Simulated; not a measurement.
Input of a run:

input

```
crystal:
  lattice:
    - [3.412, 0.0, 0.0]
    - [-1.706, 2.9548786777, 0.0]
    - [0.0, 0.0, 5.695]
  atoms:
    - { symbol: Ti, position: [0.0, 0.0, 0.0] }
    - { symbol: S, position: [0.6666666667, 0.3333333333, 0.75] }
    - { symbol: S, position: [0.3333333333, 0.6666666667, 0.25] }
hamiltonian:
  xc: { exchange: pbe, correlation: pbe, exx: { coeff: 0.25, omega: 0.2 } }
  pseudopotentials: { kind: paw }
kpoints:
  mp_grid: { grid: [5, 5, 3] }
scf:
  occupations: { method: fermi_dirac, width: 0.05 }
output:
  forces: true
  stress: true
  eigenvalues: true
```

Problem. Predict the largest force.

Solution. 0.529 eV/Å.

Problem. What does it give for the pressure?

Solution. -1.0 GPa.

Problem. Predict the band gap on the k mesh.

Solution. 0.67 eV, indirect (least direct gap 1.16 eV).

Stress tensor (GPa, compression positive):
```
-0.74  0.00  0.00
 0.00 -0.74  0.00
 0.00  0.00 -1.52
```

Caveat: the k mesh is coarse (spacing up to 0.43 Å⁻¹), so the values aren't converged, least of all with exact exchange; odd divisions of the mesh miss points on the zone boundary, where band edges often lie, so the gap on the mesh can be too wide; the PAW data sets come from PBE, with cores solved anew for the run's functional, which leaves a small shift of forces and pressure; the thresholds are loose for stress. A k mesh can miss the band edges.

A run of the calculation behind this (3 atoms in its input) needed 25 s on 2 threads of Intel Xeon Platinum 8259CL (Skylake/Cascade Lake), with a peak memory of 0.95 GiB. Command: `dft run input.yaml --threads 2 --pin off --max-ram 5632MiB --backend cpu --events-out ev --progress --plain --runs-dir out`. The host was shared with other jobs. The program was a development build.
